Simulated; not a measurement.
**Equation of state of CdAu**

```cif
data_structure
_symmetry_space_group_name_H-M 'Pm-3m'
_symmetry_Int_Tables_number 221
_cell_length_a 3.3610
_cell_length_b 3.3610
_cell_length_c 3.3610
_cell_angle_alpha 90.000
_cell_angle_beta 90.000
_cell_angle_gamma 90.000
_cell_volume 37.97
loop_
_atom_site_label
_atom_site_type_symbol
_atom_site_symmetry_multiplicity
_atom_site_Wyckoff_symbol
_atom_site_fract_x
_atom_site_fract_y
_atom_site_fract_z
_atom_site_occupancy
Cd1 Cd 1 a 0.00000 0.00000 0.00000 1
Au1 Au 1 b 0.50000 0.50000 0.50000 1
```

The runs use the primitive cell with vectors (3.361, 0.000, 0.000), (0.000, 3.361, 0.000), (0.000, 0.000, 3.361) Å, to which the k mesh refers.

The cell is the one relaxed in the Materials Project (mp-2757), not relaxed further here; entries there can be hypothetical.

No spin–orbit coupling, which matters for the heavy atoms here.

Levels of theory: DFT, PBE, all-electron LAPW, scalar-relativistic; DFT, PBE, PAW with the program's default frozen-core files, scalar-relativistic.

For LAPW: a Γ-centred 10×10×10 k mesh, Fermi–Dirac smearing of 0.03 eV, basis error target 0.25 meV/atom, no spin polarisation. PAW takes a cutoff of 420 eV at this cell. The runs share mesh, smearing and spin set-up. Plane-wave (PAW) pressures include the program's estimate of the Pulay term.

The cell above is scaled evenly, with fractional coordinates and shape held.

```csv
V/V(cell),V (Å³/atom),"P, LAPW (GPa)","P, PAW (GPa)","free energy over the lowest listed, PAW (meV/atom)"
0.9405,17.853,9.91,9.93,44.2
0.9700,18.413,5.75,5.77,17.0
1.0000,18.983,2.28,2.29,2.9
1.0300,19.552,-0.59,-0.58,0.0
1.0600,20.122,-2.97,-2.96,6.4
```

Problem. What do Birch–Murnaghan fits to the pressures give?

Solution. LAPW: V0 = 19.42 Å³/atom, B0 = 93 GPa, B0′ = 5.6; PAW: V0 = 19.43 Å³/atom, B0 = 93 GPa, B0′ = 5.6.

PAW's V0 lies 0.01 % from the all-electron value and its B0 0.1 %. Symmetry fixes shape and coordinates here, so this is the relaxed modulus.

Cost: 10 timed runs behind this (inputs of 2 atoms) needed 3.1 to 26 s of wall time each (median 15 s), on one thread of Intel Xeon Platinum 8488C (Sapphire Rapids). Launch command: `dft run input.yaml --threads 1 --pin off --max-ram 2048MiB --backend cpu --events-out ev --progress --plain --runs-dir out`. The hosts were shared with other jobs. The program was a development build.
